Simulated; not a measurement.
# Spin-resolved density of states of GdPd (Cmcm)

```
Gd Pd
1.0
     1.86800   -5.27500    0.00000
     1.86800    5.27500    0.00000
     0.00000    0.00000    4.54800
Gd Pd
2 2
Direct
  0.86000 0.14000 0.25000
  0.14000 0.86000 0.75000
  0.58500 0.41500 0.25000
  0.41500 0.58500 0.75000
```

The geometry is a structure as deposited in COD, held fixed and not relaxed.

Settings: PBE, 8×8×7 k mesh, Fermi–Dirac smearing of 0.05 eV. LAPW is all-electron LAPW. Site moments are integrated in spheres about the atoms. Start moments (μB): Gd1 7, Gd2 7. DFT+U (Dudarev's form): U = 3.0 eV on Gd f.

Density of states, smoothed by a Gaussian of 0.15 eV:

| E − E_F (eV) | majority (states/eV/cell) | minority (states/eV/cell) |
| --- | --- | --- |
| -7.00 | 0.46 | 0.00 |
| -6.75 | 13.90 | 0.00 |
| -6.50 | 34.66 | 0.00 |
| -6.25 | 6.92 | 0.00 |
| -6.00 | 0.15 | 0.00 |
| -5.75 | 0.11 | 0.02 |
| -5.50 | 0.17 | 0.07 |
| -5.25 | 0.23 | 0.13 |
| -5.00 | 0.32 | 0.19 |
| -4.75 | 0.53 | 0.30 |
| -4.50 | 1.75 | 0.85 |
| -4.25 | 4.11 | 3.38 |
| -4.00 | 5.38 | 6.04 |
| -3.75 | 5.74 | 6.14 |
| -3.50 | 4.82 | 5.08 |
| -3.25 | 4.51 | 4.24 |
| -3.00 | 4.36 | 4.85 |
| -2.75 | 4.73 | 5.31 |
| -2.50 | 4.55 | 4.42 |
| -2.25 | 2.31 | 1.80 |
| -2.00 | 1.43 | 0.89 |
| -1.75 | 1.65 | 1.14 |
| -1.50 | 1.10 | 1.52 |
| -1.25 | 0.24 | 1.31 |
| -1.00 | 0.55 | 0.33 |
| -0.75 | 1.08 | 0.27 |
| -0.50 | 1.47 | 0.65 |
| -0.25 | 1.47 | 1.04 |
| 0.00 | 1.32 | 1.42 |
| 0.25 | 1.49 | 1.45 |
| 0.50 | 1.80 | 1.37 |
| 0.75 | 1.93 | 1.61 |
| 1.00 | 2.32 | 2.11 |
| 1.25 | 2.39 | 3.33 |
| 1.50 | 2.30 | 12.58 |
| 1.75 | 1.92 | 30.03 |
| 2.00 | 1.47 | 13.17 |
| 2.25 | 1.14 | 3.60 |
| 2.50 | 1.02 | 2.44 |
| 2.75 | 1.33 | 1.77 |
| 3.00 | 1.48 | 1.25 |
| 3.25 | 1.50 | 1.00 |
| 3.50 | 1.68 | 1.06 |
| 3.75 | 2.01 | 1.32 |
| 4.00 | 1.88 | 1.39 |
| 4.25 | 1.62 | 1.40 |
| 4.50 | 1.63 | 1.59 |

What spin moment does the cell carry?

14.65 μB. Site moments (μB): Gd1 7.14, Gd2 7.14, Pd3 0.00, Pd4 0.00.

Löwdin populations of d and f shells (filled inner shells left out):

```json
{"shell": "Gd1 5d", "up": "1.38", "down": "1.04"}
{"shell": "Gd1 4f", "up": "7.00", "down": "0.04"}
{"shell": "Gd2 5d", "up": "1.38", "down": "1.04"}
{"shell": "Gd2 4f", "up": "7.00", "down": "0.04"}
{"shell": "Pd3 4d", "up": "4.63", "down": "4.66"}
{"shell": "Pd4 4d", "up": "4.63", "down": "4.66"}
```

Spin–orbit coupling is left out although heavy atoms are present. With open f shells a run can end in a state that isn't the lowest. None of this fixes the real material's magnetic order: only patterns that fit the cell were computed, without spin fluctuations and on one mesh and smearing, with a functional that can overstate moments.

Timing: the run behind this (4 atoms in its input) took 4 min of wall time on 2 threads of Arm Neoverse V1, with a peak memory of 2.1 GiB. The command was `dft run input.yaml --threads 2 --pin off --max-ram 6144MiB --backend cpu --events-out ev --progress --plain --runs-dir out`. The host was shared, and the program was a development build.
